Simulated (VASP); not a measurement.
The system is MgCl2 (Chloromagnesite).

```xyz
3
Lattice="1.7980 1.0381 5.8630 -1.7980 1.0381 5.8630 0.0000 -2.0762 5.8630" Properties=species:S:1:pos:R:3 pbc="T T T"
Cl    0.0000    0.0000   13.1918
Cl    0.0000    0.0000    4.3973
Mg    0.0000    0.0000    0.0000
```

```yaml
Program: VASP 6.6.1
Task: single point
Functional: PBE
Potentials_or_basis: VASP PAW PBE potentials, release 64 (Cl, Mg)
Cutoff: 520 eV
k_mesh: 9 × 9 × 9
Occupations: fermi-dirac, width 0.05 eV
Spin: no spin polarisation
```

On this cell: pressure -0.1 GPa; largest force 0.633 eV/Å; band gap on the k mesh 5.39 eV, direct.

The same run follows on a disturbed copy (atoms moved at random, drawn with an rms of 0.05 Å):

```xyz
3
Lattice="1.7980 1.0381 5.8630 -1.7980 1.0381 5.8630 0.0000 -2.0762 5.8630" Properties=species:S:1:pos:R:3 pbc="T T T"
Cl    0.0032   -0.0622   13.1449
Cl   -0.0230   -0.0236    4.4157
Mg    0.0097    0.0243    0.0010
```

Task: What changes?

Result: The energy moves by -7.6 meV/atom; pressure 0.8 GPa; largest force 0.449 eV/Å; band gap on the k mesh 5.50 eV, direct.

Forces in eV/Å, atoms in the order of the input:
```
Cl   0.004  0.159 -0.306
Cl   0.058  0.064  0.440
Mg  -0.061 -0.223 -0.134
```

Stress tensor (GPa, compression positive):
```
 1.42  0.00 -0.16
 0.00  1.30  0.29
-0.16  0.29 -0.25
```

Caveats: an odd mesh through Γ misses points on the zone boundary, where band edges often lie; the cell's inner coordinates are idealised or old, which leaves forces on the atoms.

Cost: of two timed runs behind this (PBE single point; inputs of 3 atoms), the shorter needed 3.7 min of wall time and the longer 14 min, on one MPI rank of Intel Xeon Platinum 8488C (Sapphire Rapids). Launch command: `mpirun -np 1 vasp_std > vasp.out`. The hosts were shared with other jobs.
